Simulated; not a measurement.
A point defect in Te2W

Method: DFT PBE+D3(BJ), scalar-relativistic, plane waves, PAW. Run with 420 eV cutoff, 2×2×2 k-mesh, Gaussian smearing of 0.01 eV, collinear spin.

Host crystal, relaxed:

```
Te W
1.0
     3.49990    0.00000    0.00000
    -1.74995    3.03100    0.00000
     0.00000    0.00000   13.74281
Te W
4 2
Direct
  0.33333 0.66667 0.88284
  0.66667 0.33333 0.11716
  0.66667 0.33333 0.38284
  0.33333 0.66667 0.61716
  0.33333 0.66667 0.25000
  0.66667 0.33333 0.75000
```

Supercell of 42 atoms, rows in host cell vectors: -1 -3 0; 3 2 0; 0 0 1. Atoms relax at the host's cell, keeping the symmetry that the supercell leaves at the site. The cell is small, so energies carry finite-size errors of tenths of an eV. The host's Kohn–Sham gap is 0.69 eV. Atoms are taken from and returned to the elements' standard states. Charged cells are corrected for image charges with the computed static dielectric tensor (mean 17.6) and aligned with the host's potential at far atoms (alignment terms reach 0.28 eV; the program doubts the alignment in some charges, where it is up to 0.28 eV). No band-filling term is added, and the Fermi level counts from the host's valence band top.

Spin-orbit coupling is left out, which matters for the bands and energies of heavy elements.

The defect is a foreign atom on a W site at (0.333, 0.667, 0.250) of the host cell.

| charge | E_f at the valence band top (eV) | over the neutral state (eV) | moment (μB) | largest move (Å) | atoms near the site |
| --- | --- | --- | --- | --- | --- |
| +1 | 0.57 | -0.21 | 1.00 | 0.16 | 6 Te at 2.59 Å |
| 0 | 0.78 | 0.00 | 2.00 | 0.19 | 6 Te at 2.59 Å |
| -1 | 1.43 | 0.64 | 1.50 | 0.23 | 6 Te at 2.58 Å |

Among the charges computed the stable one is +1 at the valence band top, changing to 0 at 0.21 eV, changing to -1 at 0.64 eV. In charge +1, -1 the cell has partly filled bands: a level of the defect may be part filled, the carrier may sit in the host's bands, or levels may cross between the k points, so transitions that involve it are doubtful. Without the alignment that the program doubts, the level (+1/0) would lie at -0.07 eV, outside the gap, so these runs don't decide whether the defect changes charge there. Fractional moments come from partly filled bands of the small cell.

(1) Which element is it? Judge by the nearest distance in charge 0 and covalent radii.
A. Tl
B. Rb
C. Fe
D. Bi
E. Ru

## Answers

(1) C. The nearest neighbour is Te at 2.59 Å, and the summed covalent radii with Te are 2.86 Å for Bi, 2.70 Å for Fe, 3.58 Å for Rb, 2.84 Å for Ru, 2.83 Å for Tl, so Fe fits best. Bonds can miss such sums by a tenth of an ångström or more.

Wall time of the runs with 42 atoms in the input, where recorded: PBE+D3(BJ) single point, 31 s on 4 threads of Arm Neoverse V2; PBE+D3(BJ) relaxation (3 runs), 6.4 to 10 min each on 4 threads of virtual AMD Turin (Zen 5). Launch command: `dft run input.yaml --threads 4 --pin off --max-ram 10240MiB --backend cpu --events-out ev --progress --plain --runs-dir out`. The times give a sense of scale, and aren't a controlled comparison. The machines were shared, so the times are rough. The program was a development build.
